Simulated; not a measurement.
## MoS₂: enthalpy under pressure, worked through

The calculation used DFT PBE, scalar-relativistic, plane waves, PAW. Settings: 420 eV cutoff, 12×12×2 k-mesh, Gaussian smearing of 0.02 eV, no spin polarisation.

Starting point, cell and atoms relaxed:

```
CELL_PARAMETERS angstrom
3.18507 0.00000 0.00000
-1.59253 2.75835 0.00000
0.00000 0.00000 14.80800
ATOMIC_POSITIONS crystal
Mo 0.66667 0.33333 0.25000
Mo 0.33333 0.66667 0.75000
S 0.66667 0.33333 0.64448
S 0.33333 0.66667 0.35552
S 0.66667 0.33333 0.85552
S 0.33333 0.66667 0.14448
```

Cell and atoms were relaxed at each target pressure within the start's symmetry (P6_3/mmc), at zero temperature; other phases can be more stable under pressure. H = E + PV with P the target; E is the free energy at the smearing used, whose derivative the pressure is, per atom and counted from zero pressure. The mesh named is that at zero pressure; some other pressures ran on another.

| P (GPa) | V (Å³/atom) | E − E0 (meV) | H − H0 (meV) |
| --- | --- | --- | --- |
| 0 | 21.683 | 0.0 | 0.0 |
| 1 | 18.912 | 5.2 | 123.3 |
| 4 | 17.390 | 26.1 | 460.3 |
| 12 | 15.799 | 99.8 | 1283.1 |
| 25 | 14.447 | 251.2 | 2505.4 |
| 50 | 12.890 | 605.1 | 4627.7 |
| 90 | 11.384 | 1244.1 | 7639.0 |

Problem. Thermodynamics gives dH/dP = V along a relaxed path. Integrate V over P by the trapezoid rule and compare with the computed enthalpies.

Solution. With 1 eV/Å³ = 160.22 GPa, each step adds the mean volume times ΔP / 160.22:
```
P (GPa)  ∫V dP (meV) H − H0 (meV) difference (meV)
      1        126.7         123.3               3.4
      4        466.6         460.3               6.3
     12       1295.1        1283.1              12.0
     25       2522.2        2505.4              16.8
     50       4654.9        4627.7              27.2
     90       7685.0        7639.0              46.1
```

V(P) curves upward, so the trapezoid rule runs high; integrating a smooth curve through the same points (P as a polynomial of degree 4 in ln V) puts that excess at about 42.2 meV at 90 GPa, against the 46.1 meV found. What is left comes from the shape of V(P) between points this far apart, and from the mesh, the smearing and the stress tolerance.

Problem. At 90 GPa, how much of the enthalpy change is stored energy and how much is the PV term?

Solution. E rises by 1244 meV/atom and PV is 90 × 11.384 / 160.22 = 6395 meV/atom, so PV makes 84 % of ΔH. So between rival structures at high pressure a small difference in volume can outweigh the difference in energy: 1 % of this volume is worth 63.9 meV/atom at this pressure.

Problem. What bulk modulus do the lowest pressures give, and how is the compression shared among the axes?

Solution. From the pressures that the runs reached, 0.00 GPa (21.683 Å³) and 0.99 GPa (18.912 Å³), B = −ΔP/Δln V = 0.99 / 0.1367 = 7 GPa, a mean over that range. Where layers or molecules are held by dispersion forces, this functional describes the zero-pressure volume and B poorly. The linear compressibilities −Δln(length)/ΔP are 2.94 along a, 2.94 along b, 132.34 along c (in TPa⁻¹). With fixed angles they add up to 1/B: 138.21 against 138.21. Softest: c, at 96 % of the volume change per axis.

Problem. The gap is 1.446 eV at 0.00 GPa and 1.140 eV at 0.99 GPa. What pressure coefficient and volume deformation potential follow?

Solution. dE_g/dP = -309.1 meV/GPa, and a_V = dE_g/d ln V = −B dE_g/dP = 2.24 eV. A gap that closes or barely moves under pressure is usual where the conduction edge lies away from the zone centre, has d character, or where the bands broaden faster than they shift. The band edges lie at other k points in the two runs, so this is a mean over different edges. Gaps are Kohn–Sham gaps over the whole zone.

Run times: 11 of the runs behind this (inputs of 6 atoms) needed 8.4 to 40 s of wall time each (median 21 s), on one thread of various Arm Neoverse and Intel Xeon processors. Among them: PBE cell relaxation, 21 s. Launch command: `dft run input.yaml --threads 1 --pin off --max-ram 2560MiB --backend cpu --events-out ev --progress --plain --runs-dir out`. The hosts were shared, so the times are rough. The program was a development build.
